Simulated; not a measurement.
The system is TiBr2.

```
Br Ti
1.0
     3.62900    0.00000    0.00000
    -1.81450    3.14281    0.00000
     0.00000    0.00000    6.49200
Br Ti
2 1
Direct
  0.66667 0.33333 0.75000
  0.33333 0.66667 0.25000
  0.00000 0.00000 0.00000
```

```yaml
Program: an electronic-structure code
Task: single point
Functional: PBE
Potentials_or_basis: built-in PAW
Cutoff: "420 eV (not typed: the program's choice for these potentials)"
k_mesh: 8 × 8 × 4
Occupations: fermi-dirac, width 0.05 eV
Spin: no spin polarisation
```

On this cell: pressure -0.9 GPa; largest force 0.108 eV/Å; band gap on the k mesh none (metal or under the smearing width).

The same run follows on a disturbed copy (atoms moved at random, drawn with an rms of 0.05 Å):

```
Br Ti
1.0
     3.62900    0.00000    0.00000
    -1.81450    3.14281    0.00000
     0.00000    0.00000    6.49200
Br Ti
2 1
Direct
  0.68035 0.33702 0.74900
  0.32742 0.64775 0.25329
  0.00309 0.99564 0.99782
```

Task: What does the disturbed cell give?

Result: The energy (extrapolated to zero smearing) moves by +4.3 meV/atom; pressure -1.3 GPa; largest force 0.342 eV/Å; band gap on the k mesh none (metal or under the smearing width).

Forces in eV/Å, atoms in the order of the input:
```
Br  -0.085 -0.101  0.092
Br   0.024  0.161 -0.301
Ti   0.062 -0.059  0.209
```

Stress tensor (GPa, compression positive):
```
-2.54 -0.17  0.36
-0.17 -1.74  0.87
 0.36  0.87  0.41
```

Caveats: the cell's inner coordinates are idealised or old, which leaves forces on the atoms; semilocal functionals often make such compounds metallic where correlation or magnetic order opens a gap, which also shifts bond lengths; this functional lacks dispersion, which binds the layers, so the pressure and a relaxed spacing across them are unreliable (some runs).

Of two timed runs behind this (PBE single point; inputs of 3 atoms), the shorter took 2.7 s of wall time and the longer 20 s, on 2 threads of Arm Neoverse N1. Launch command: `dft run input.yaml --threads 2 --pin off --max-ram 5120MiB --backend cpu --events-out ev --progress --plain --runs-dir out`. The hosts were shared, and the program was a development build.
